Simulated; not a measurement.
# Sr2GeO4: 17O NMR of the central transition

Cell: a Materials Project structure (computed, not necessarily an observed phase), atoms as given.

```
CELL_PARAMETERS angstrom
5.84894 0.00000 0.00000
0.00000 7.22580 0.00000
-5.03916 0.00000 9.90130
ATOMIC_POSITIONS crystal
Sr 0.29952 0.34703 0.57099
Sr 0.70048 0.84703 0.92901
Sr 0.70048 0.65297 0.42901
Sr 0.29952 0.15297 0.07099
Sr 0.01962 0.99700 0.30029
Sr 0.98038 0.49700 0.19971
Sr 0.98038 0.00300 0.69971
Sr 0.01962 0.50300 0.80029
Ge 0.34724 0.78328 0.58245
Ge 0.65276 0.28328 0.91755
Ge 0.65276 0.21672 0.41755
Ge 0.34724 0.71672 0.08245
O 0.27615 0.01813 0.56088
O 0.72385 0.51813 0.93912
O 0.72385 0.98187 0.43912
O 0.27615 0.48187 0.06088
O 0.26445 0.66992 0.42575
O 0.73555 0.16992 0.07425
O 0.73555 0.33008 0.57425
O 0.26445 0.83008 0.92575
O 0.14377 0.67041 0.63870
O 0.85623 0.17041 0.86130
O 0.85623 0.32959 0.36130
O 0.14377 0.82959 0.13870
O 0.67372 0.74743 0.69254
O 0.32628 0.24743 0.80746
O 0.32628 0.25257 0.30746
O 0.67372 0.75257 0.19254
```

Atoms are numbered from 1 in the order listed; like atoms form one site, named after its first atom.

Method: Kohn–Sham DFT, r2SCAN, plane waves and PAW, scalar-relativistic, 500 eV cutoff, Γ-centred 4×3×2 k-points, Fermi–Dirac smearing 0.02 eV.

17O has I = 5/2 and Q = -25.58 mb (Pyykkö 2018); at 18.8 T its Larmor frequency is ν₀ = 108.6 MHz. Only the quadrupole interaction is simulated: positions count from each site's isotropic chemical shift, and J coupling is left out, as are shift anisotropy and dipolar coupling, which fast spinning averages.

Q: What does the 17O spectrum (fast magic-angle spinning) show for each site?

A: 

| site | first shell | C_Q (MHz) | η | P_Q (MHz) | δ_QIS (ppm) | breadth (kHz) |
| --- | --- | --- | --- | --- | --- | --- |
| O13 | 1 Ge at 1.74 Å; also 3 Sr at 2.38–2.79 Å | -5.44 | 0.28 | 5.51 | -15.5 | 3.85 |
| O17 | 1 Ge at 1.78 Å; also 4 Sr at 2.54–2.79 Å | -4.86 | 0.23 | 4.90 | -12.2 | 3.01 |
| O21 | 1 Ge at 1.77 Å; also 4 Sr at 2.53–2.78 Å | -4.89 | 0.16 | 4.91 | -12.3 | 2.98 |
| O25 | 1 Ge at 1.76 Å; also 4 Sr at 2.54–3.08 Å | -5.13 | 0.25 | 5.18 | -13.7 | 3.38 |

δ_QIS = −(ν_Q²/30ν₀²)[I(I+1) − 3/4](1 + η²/3) × 10⁶ ppm with ν_Q = 3|C_Q|/[2I(2I−1)]; it falls as 1/B₀² in ppm, and the breadth as 1/B₀ in kHz.

At O13, O17, O21 and O25 V_zz points along its bond to Ge (within 7°) in each case.

Hardware: 1 thread of Intel Xeon Platinum 8488C (Sapphire Rapids) (x86_64; 48 cores open to the job, memory cap 2.5 GiB, no GPU), a shared host with a load of 0.9 a core. Wall time 2.8 min, CPU time 2.8 min, peak memory 1.9 GiB.
